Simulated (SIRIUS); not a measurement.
# HfS (P-6m2) in SIRIUS: equation of state

Aim: energy against volume of HfS in PBEsol, for its equilibrium volume and stiffness.

Program: SIRIUS 7.10.0. These are calculated values, not measurements. Logs are shortened: lines on timing, memory, paths and dates and some standing lists are left out, and cuts for length are marked. The log counts tension as positive stress, the text compression.

### Step 1. The crystal as given

Symmetry: P-6m2, No. 187, hexagonal system. The conventional cell has a = 3.385 Å, b = 3.385 Å, c = 3.429 Å, α = 90.00°, β = 90.00°, γ = 120.00°. Hf (site symmetry -6m2) is surrounded by 6 S at 2.60 Å. Around S (site symmetry -6m2) lie 6 Hf at 2.60 Å.

The cell comes from a database or a generator and needn't be the stable form of this composition.

### Step 2. Single point, PBEsol, 16.00 Å³/atom (volume scaled by 0.94)

File sirius.json:

```json
{
  "control": {
    "processing_unit": "cpu",
    "verbosity": 2,
    "num_bands_to_print": 16,
    "print_forces": true,
    "print_stress": true
  },
  "parameters": {
    "electronic_structure_method": "pseudopotential",
    "xc_functionals": ["XC_GGA_X_PBE_SOL", "XC_GGA_C_PBE_SOL"],
    "gk_cutoff": 7.7,
    "pw_cutoff": 15.4,
    "ngridk": [9, 9, 8],
    "shiftk": [0, 0, 0],
    "smearing": "fermi_dirac",
    "smearing_width": 0.0018374661,
    "num_bands": 16,
    "num_mag_dims": 0,
    "num_dft_iter": 100,
    "energy_tol": 1e-08,
    "density_tol": 1e-06
  },
  "iterative_solver": {
    "type": "davidson",
    "min_tolerance": 1e-09,
    "tolerance_scale": [0.1, 0.25]
  },
  "mixer": {
    "type": "anderson",
    "beta": 0.7,
    "max_history": 8
  },
  "settings": {
    "tol_ne": 1e-10,
    "pseudo_grid_cutoff": 6.5
  },
  "unit_cell": {
    "lattice_vectors": [
      [1.0, 0.0, 0.0],
      [-0.500000000015, 0.866025403781, 0.0],
      [0.0, 0.0, 1.013009575655]
    ],
    "lattice_vectors_scale": 6.2665037443,
    "atom_coordinate_units": "lattice",
    "atom_types": ["Hf", "S"],
    "atom_files": {
      "S": "S.json",
      "Hf": "Hf.json"
    },
    "atoms": {
      "Hf": [
        [0.0, 0.0, 0.0]
      ],
      "S": [
        [0.6666666667, 0.3333333333, 0.5]
      ]
    }
  }
}
```

Potentials or basis: PseudoDojo 0.4.1 PBEsol standard (scalar relativistic).

Run with:

```console
$ upf_to_json S.upf
$ upf_to_json Hf.upf
$ OMP_NUM_THREADS=1 sirius.scf --input=sirius.json --output=out.json --task=0
```

What it wrote:

```text
[info] SIRIUS version : 7.10.0
[info] number of MPI ranks           : 1
[info] MPI grid                      : 1 1
[info] maximum number of OMP threads : 1
[fft] FFT context for density and potential
[fft] =====================================
[fft]   comm size                             : 1
[fft]   plane wave cutoff                     : 15.4
[fft]   grid size                             : 36 36 36   total : 46656
[fft]   grid limits                           : -17 18   -17 18   -17 18
[fft]   number of G-vectors within the cutoff : 6676
[fft]   local number of G-vectors             : 6676
[fft]   number of G-shells                    : 724
[fft] FFT context for coarse grid
[fft] =====================================
[fft]   comm size                             : 1
[fft]   plane wave cutoff                     : 15.4
[fft]   grid size                             : 36 36 36   total : 46656
[fft]   grid limits                           : -17 18   -17 18   -17 18
[fft]   number of G-vectors within the cutoff : 6676
[fft]   local number of G-vectors             : 6676
[fft]   number of G-shells                    : 724
[unit cell] lattice vectors
[unit cell]   a1 :       6.2665037443      0.0000000000      0.0000000000
[unit cell]   a2 :      -3.1332518722      5.4269514355      0.0000000000
[unit cell]   a3 :       0.0000000000      0.0000000000      6.3480282989
[unit cell] reciprocal lattice vectors
[unit cell]   b1 :       1.0026620207      0.5788871876     -0.0000000000
[unit cell]   b2 :       0.0000000000      1.1577743752      0.0000000000
[unit cell]   b3 :       0.0000000000     -0.0000000000      0.9897853336
[unit cell] unit cell volume :       215.88381933 [a.u.^3]
[unit cell] 1/sqrt(omega)    :         0.06805969
[unit cell] MT volume        :         0.00000000 ( 0.00%)
[unit cell] IT volume        :       215.88381933 (100.00%)
[unit cell] number of atom types : 2
[unit cell] type id : 0 symbol : Hf mt_radius :  16.550000 num_atoms : 1
[unit cell] type id : 1 symbol :  S mt_radius :  11.450000 num_atoms : 1
[unit cell] total number of atoms : 2
[unit cell] number of symmetry classes : 2
[unit cell] number of PAW atoms : 0
[unit cell] atom id  type id  class id             position                      vector_field
[unit cell] ------------------------------------------------------------------------------------------
[unit cell]      0        0        0      0.00000   0.00000   0.00000      0.00000   0.00000   0.00000
[unit cell]      1        1        1      0.66667   0.33333   0.50000      0.00000   0.00000   0.00000
[unit cell] atom id         position (Cartesian, a.u.)
[unit cell] ---------------------------------------------
[unit cell]      0       0.000000    0.000000    0.000000
[unit cell]      1       3.133252    1.808984    3.174014
[unit cell] class id : 0 atom id : 0
[unit cell] class id : 1 atom id : 1
[unit cell] minimum bond length:     4.812905
[unit cell] total number of pseudo wave-functions: 14
[sym] space group number   : 187
[sym] international symbol : P-6m2
[sym] Hall symbol          : P -6 2
[sym] space group transformation matrix :
[sym]   1.0000  0.0000  0.0000
[sym]   0.0000  1.0000  0.0000
[sym]   0.0000  0.0000  1.0000
[sym] space group origin shift :
[sym]   0.0000  0.0000  0.0000
[sym] number of space group operations  : 12
[sym] number of magnetic group operations : 12
[sym] metric tensor error: 1.1781e-09
[sym] rotation matrix error: 3.4641e-11
[sym] symmetry operations
[... list of symmetry operations ...]
[atom type] label          : Hf
[atom type] --------------------------------------------------------------------------------
[atom type] symbol         : Hf
[atom type] name           :
[atom type] zn             : 12
[... 260 lines left out ...]
[find] Hartree energy of density residual : 1.996161604391e-11
[find] bands are converged : true
[find] iterative solver converged : false
[find] +------------------------------+
[find] | SCF iteration  10 out of 100|
[find] +------------------------------+
[diagonalize] iterative solver tolerance (occupied, empty): 1.82445e-09 1.82445e-09
[diagonalize] average number of iterations: 3.98333
[diagonalize] Lowest band energies
[diagonalize] ik:    0   -1.699048   -0.551711   -0.541507   -0.541507   -0.020526    0.440149    0.440149    0.452665    0.467491    0.664096    0.692234    0.692234    0.709119    0.709119    0.879977    0.898384
[diagonalize] ik:    1   -1.698943   -0.551397   -0.543754   -0.541988   -0.013488    0.412082    0.442625    0.444630    0.479084    0.676999    0.686200    0.701269    0.702545    0.708844    0.869032    0.917950
[diagonalize] ik:    2   -1.698680   -0.550598   -0.549307   -0.543200    0.005505    0.361442    0.426955    0.447994    0.498866    0.641656    0.672401    0.714872    0.721629    0.755866    0.879585    0.968045
[diagonalize] ik:    3   -1.698379   -0.555403   -0.549685   -0.544566    0.030092    0.314434    0.410007    0.452446    0.501319    0.652459    0.658665    0.730722    0.733666    0.774617    0.926932    0.971628
[diagonalize] ik:    4   -1.698183   -0.559264   -0.549086   -0.545451    0.048979    0.284773    0.400192    0.454406    0.490303    0.650552    0.710090    0.730278    0.754913    0.766777    0.860865    1.015793
[diagonalize] ...
[diagonalize] ik:   55   -1.697836   -0.560766   -0.554786   -0.544896    0.052402    0.326424    0.343312    0.402184    0.542531    0.700215    0.720672    0.748081    0.810675    0.817810    0.873428    0.911353
[diagonalize] ik:   56   -1.697740   -0.560197   -0.556405   -0.545467    0.053287    0.331982    0.333271    0.397781    0.554266    0.709277    0.746051    0.762175    0.776826    0.840449    0.857210    0.875809
[diagonalize] ik:   57   -1.697854   -0.560874   -0.553289   -0.546044    0.052658    0.326750    0.340485    0.406474    0.540145    0.711103    0.712589    0.748307    0.807838    0.808179    0.884654    0.911406
[diagonalize] ik:   58   -1.697707   -0.560005   -0.554560   -0.548188    0.054543    0.319507    0.339017    0.402232    0.561446    0.727314    0.733549    0.754705    0.779594    0.849862    0.861368    0.865467
[diagonalize] ik:   59   -1.697656   -0.559704   -0.552879   -0.551094    0.055649    0.309759    0.344151    0.402559    0.579834    0.689496    0.750746    0.760194    0.819011    0.823875    0.854456    0.889604
[find] Charges and magnetic moments
[find] --------------------------------------------------------------------------------
[find] total charge          : 18.000000
[find] Energy
[find] --------------------------------------------------------------------------------
[find] valence_eval_sum               :      -3.29841333
[find] <rho|V^{XC}>                   :     -12.37177087
[find] <rho|E^{XC}>                   :     -17.47218182
[find] <mag|B^{XC}>                   :       0.00000000
[find] <rho|V^{H}>                    :      15.27370864
[find] one-electron contribution      :      -6.20035109 (Ha),     -12.40070219 (Ry)
[find] hartree contribution           :       7.63685432
[find] xc contribution                :     -17.47218182
[find] ewald contribution             :     -51.48329669
[find] PAW contribution               :       0.00000000
[find] smearing (-TS)                 :      -0.00003597
[find] SCF correction                 :      -0.00000146
[find] Total energy                   :     -67.51897675 (Ha),    -135.03795351 (Ry)
[find] Free energy (E-TS)             :     -67.51901272 (Ha),    -135.03802545 (Ry)
[find] band gap (eV)                  :       0.00000000
[find] Efermi                         :       0.58976623
[find] iteration : 10, RMS : 3.328731956923e-07, energy difference : -3.358181288604e-09
[find] Hartree energy of density residual : 5.925217570800e-12
[find] bands are converged : false
[find] iterative solver converged : true
[find] converged after 11 SCF iterations!
[find] Charges and magnetic moments
[find] --------------------------------------------------------------------------------
[find] total charge          : 18.000000
[find] Energy
[find] --------------------------------------------------------------------------------
[find] valence_eval_sum               :      -3.29841333
[find] <rho|V^{XC}>                   :     -12.37177087
[find] <rho|E^{XC}>                   :     -17.47218182
[find] <mag|B^{XC}>                   :       0.00000000
[find] <rho|V^{H}>                    :      15.27370864
[find] one-electron contribution      :      -6.20035109 (Ha),     -12.40070219 (Ry)
[find] hartree contribution           :       7.63685432
[find] xc contribution                :     -17.47218182
[find] ewald contribution             :     -51.48329669
[find] PAW contribution               :       0.00000000
[find] smearing (-TS)                 :      -0.00003597
[find] SCF correction                 :      -0.00000146
[find] Total energy                   :     -67.51897675 (Ha),    -135.03795351 (Ry)
[find] Free energy (E-TS)             :     -67.51901272 (Ha),    -135.03802545 (Ry)
[find] band gap (eV)                  :       0.00000000
[find] Efermi                         :       0.58976623
[ground_state] === stress tensor components [kbar] ===
[ground_state] === stress_kin ===
[ground_state] -17104.012337   -0.000000   -0.000000
[ground_state]    -0.000000-17104.012337    0.000000
[ground_state]    -0.000000    0.000000-16698.044629
[ground_state] === stress_har ===
[ground_state] -3164.677668   -0.000000   -0.000000
[ground_state]    -0.000000-3164.677668    0.000000
[ground_state]    -0.000000    0.000000-4078.278850
[ground_state] === stress_ewald ===
[ground_state] 24530.205711    0.000000    0.000000
[ground_state]     0.00000024530.205712    0.000000
[ground_state]     0.000000    0.00000021101.895757
[ground_state] === stress_vloc ===
[ground_state]  -480.909584   -0.000000    0.000000
[ground_state]    -0.000000 -480.909584   -0.000000
[ground_state]     0.000000   -0.000000 3455.213955
[ground_state] === stress_xc ===
[ground_state] -6868.719232   -0.000000    0.000000
[ground_state]    -0.000000-6868.719232   -0.000000
[ground_state]     0.000000   -0.000000-6869.046239
[ground_state] === stress_core ===
[ground_state] 12191.197041    0.000000    0.000000
[ground_state]     0.00000012191.197041   -0.000000
[ground_state]     0.000000   -0.00000012192.119886
[ground_state] === stress_nonloc ===
[ground_state] -9171.540967   -0.000000    0.000000
[ground_state]    -0.000000-9171.540967    0.000000
[ground_state]     0.000000    0.000000-9186.282617
[ground_state] === stress_us_nl ===
[ground_state] -9171.540967   -0.000000    0.000000
[ground_state]    -0.000000-9171.540967    0.000000
[ground_state]     0.000000    0.000000-9186.282617
[ground_state] === stress_total ===
[ground_state]   -68.457036   -0.000000   -0.000000
[ground_state]    -0.000000  -68.457036    0.000000
[ground_state]    -0.000000    0.000000  -82.422737
[ground_state] ==== total Forces in Ha/bohr =====
[ground_state] atom:    0, force:      -0.0000000     -0.0000000      0.0000000
[ground_state] atom:    1, force:      -0.0000000     -0.0000000      0.0000000
[ground_state] ==== ultrasoft contribution from Qij =====
[ground_state] atom:    0, force:       0.0000000      0.0000000      0.0000000
[ground_state] atom:    1, force:       0.0000000      0.0000000      0.0000000
[ground_state] ==== non-local contribution from Beta-projector =====
[ground_state] atom:    0, force:       0.0000000      0.0000000      0.0000000
[ground_state] atom:    1, force:       0.0000000     -0.0000000      0.0000000
[ground_state] ==== contribution from local potential =====
[ground_state] atom:    0, force:      -0.0000000     -0.0000000      0.0000000
[ground_state] atom:    1, force:       0.0000000     -0.0000000      0.0000000
[ground_state] ==== contribution from core density =====
[ground_state] atom:    0, force:       0.0000000     -0.0000000      0.0000000
[ground_state] atom:    1, force:       0.0000000     -0.0000000      0.0000000
[ground_state] ==== Ewald forces from ions =====
[ground_state] atom:    0, force:       0.0000000     -0.0000000      0.0000000
[ground_state] atom:    1, force:      -0.0000000      0.0000000      0.0000000
[~DFT_ground_state] local op. applied: 26205
[~DFT_ground_state] evp. work count: 6680.01
[~DFT_ground_state] number of iterative solver steps: 2534
```

It took 41 s on 1 thread of Arm Neoverse V1, shared host; peak memory 0.41 GiB.

Results:

```
Free energy            : -1837.2859 eV
Pressure               : 7.3 GPa
Band gap on the k mesh : none (metal or under the smearing width)
```

### Step 3. Single point, PBEsol, 16.34 Å³/atom (volume scaled by 0.96)

sirius.json, as its differences from that of step 2:

```diff
@@ -40,6 +40,6 @@
       [1.0, 0.0, 0.0],
-      [-0.500000000015, 0.866025403781, 0.0],
-      [0.0, 0.0, 1.013009575655]
+      [-0.500000000015, 0.866025403777, 0.0],
+      [0.0, 0.0, 1.013009575649]
     ],
-    "lattice_vectors_scale": 6.2665037443,
+    "lattice_vectors_scale": 6.3106355064,
     "atom_coordinate_units": "lattice",
```

Potentials or basis: PseudoDojo 0.4.1 PBEsol standard (scalar relativistic).

Run with:

```console
$ upf_to_json S.upf
$ upf_to_json Hf.upf
$ OMP_NUM_THREADS=1 sirius.scf --input=sirius.json --output=out.json --task=0
```

Run time: 42 s. Hardware: 1 thread of Arm Neoverse V1, shared host; peak memory 0.41 GiB.

Results (log left out):

```yaml
Free_energy: -1837.3084 eV
Pressure: 3.3 GPa
Band_gap_on_the_k_mesh: none (metal or under the smearing width)
```

### Step 4. Single point, PBEsol, 16.68 Å³/atom (volume scaled by 0.98)

sirius.json, as its differences from that of step 3:

```diff
@@ -40,6 +40,6 @@
       [1.0, 0.0, 0.0],
-      [-0.500000000015, 0.866025403777, 0.0],
-      [0.0, 0.0, 1.013009575649]
+      [-0.5, 0.866025403768, 0.0],
+      [0.0, 0.0, 1.013009575657]
     ],
-    "lattice_vectors_scale": 6.3106355064,
+    "lattice_vectors_scale": 6.3541585059,
     "atom_coordinate_units": "lattice",
```

Run with:

```console
$ upf_to_json S.upf
$ upf_to_json Hf.upf
$ OMP_NUM_THREADS=1 sirius.scf --input=sirius.json --output=out.json --task=0
```

Run time: 42 s. Hardware: 1 thread of Arm Neoverse V1, shared host; peak memory 0.42 GiB.

The run converged. Its results:

```
Free energy            : -1837.3148 eV
Pressure               : -0.3 GPa
Band gap on the k mesh : none (metal or under the smearing width)
```

### Step 5. Single point, PBEsol, 17.36 Å³/atom (volume scaled by 1.02)

sirius.json, as its differences from that of step 4:

```diff
@@ -40,6 +40,6 @@
       [1.0, 0.0, 0.0],
-      [-0.5, 0.866025403768, 0.0],
-      [0.0, 0.0, 1.013009575657]
+      [-0.499999999985, 0.866025403781, 0.0],
+      [0.0, 0.0, 1.013009575652]
     ],
-    "lattice_vectors_scale": 6.3541585059,
+    "lattice_vectors_scale": 6.4394594028,
     "atom_coordinate_units": "lattice",
```

Run with:

```console
$ upf_to_json S.upf
$ upf_to_json Hf.upf
$ OMP_NUM_THREADS=1 sirius.scf --input=sirius.json --output=out.json --task=0
```

It took 43 s on 1 thread of Arm Neoverse V1, shared host; peak memory 0.43 GiB.

Results (log left out):

| Property | Result |
| --- | --- |
| Free energy | -1837.2859 eV |
| Pressure | -6.3 GPa |
| Band gap on the k mesh | none (metal or under the smearing width) |

### Step 6. Single point, PBEsol, 17.70 Å³/atom (volume scaled by 1.04)

sirius.json, as its differences from that of step 5:

```diff
@@ -40,6 +40,6 @@
       [1.0, 0.0, 0.0],
-      [-0.499999999985, 0.866025403781, 0.0],
-      [0.0, 0.0, 1.013009575652]
+      [-0.500000000015, 0.866025403777, 0.0],
+      [0.0, 0.0, 1.013009575659]
     ],
-    "lattice_vectors_scale": 6.4394594028,
+    "lattice_vectors_scale": 6.4812752459,
     "atom_coordinate_units": "lattice",
```

Potentials or basis: PseudoDojo 0.4.1 PBEsol standard (scalar relativistic).

Run with:

```console
$ upf_to_json S.upf
$ upf_to_json Hf.upf
$ OMP_NUM_THREADS=1 sirius.scf --input=sirius.json --output=out.json --task=0
```

It took 43 s on 1 thread of Arm Neoverse V1, shared host; peak memory 0.44 GiB.

Results (log left out):

| Quantity | Value |
| --- | --- |
| Free energy | -1837.2534 eV |
| Pressure | -8.9 GPa |
| Band gap on the k mesh | none (metal or under the smearing width) |

(Part 1 of 2 ends here.)
